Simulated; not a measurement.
## PdPt: the effect of dispersion

The system is PdPt.

```xyz
2
Lattice="1.3834 0.7987 4.5604 -1.3834 0.7987 4.5604 0.0000 -1.5974 4.5604" Properties=species:S:1:pos:R:3 pbc="T T T"
Pt    0.0000    0.0000    6.8406
Pd    0.0000    0.0000    0.0000
```

The cell comes from a database or a generator and needn't be the stable form of this composition.

Alike in all runs:

- Program: an electronic-structure code
- Task: relaxation of cell and atoms
- Functional: PBEsol
- Potentials or basis: built-in PAW
- Cutoff: 420 eV (not typed: the program's choice for these potentials)
- k mesh: 11 × 11 × 11
- Occupations: fermi-dirac, width 0.05 eV
- Spin: no spin polarisation

Each run relaxes the cell or the atoms first.

```csv
dispersion,relaxed volume (Å³/atom),relaxed volume (Å³/atom)
none,?,?
D3(BJ),14.30,14.30
D3(BJ)-ATM,14.43,14.43
D4,14.52,14.52
```

Task: What does the run with dispersion none give?

Result: Relaxed volume 14.74 Å³/atom; relaxed volume 14.74 Å³/atom.

Caveats: the plane-wave basis is chosen anew once the cell has moved, so the energies of steps on either side of that aren't comparable; the PAW data sets come from PBE, with cores solved anew for the run's functional, which leaves a small shift of forces and pressure; pairwise dispersion overbinds metals, which lowers pressure and volume (some runs).

Run times: 4 timed runs behind this (inputs of 2 atoms) needed 15 to 20 s of wall time each, on 2 threads of Arm Neoverse V2. Among them: PBEsol cell relaxation, 15 s; PBEsol+D3(BJ) cell relaxation, 16 s; PBEsol+D4 cell relaxation, 18 s. Each time covers all that its run computed. The hosts were shared, and the program was a development build.
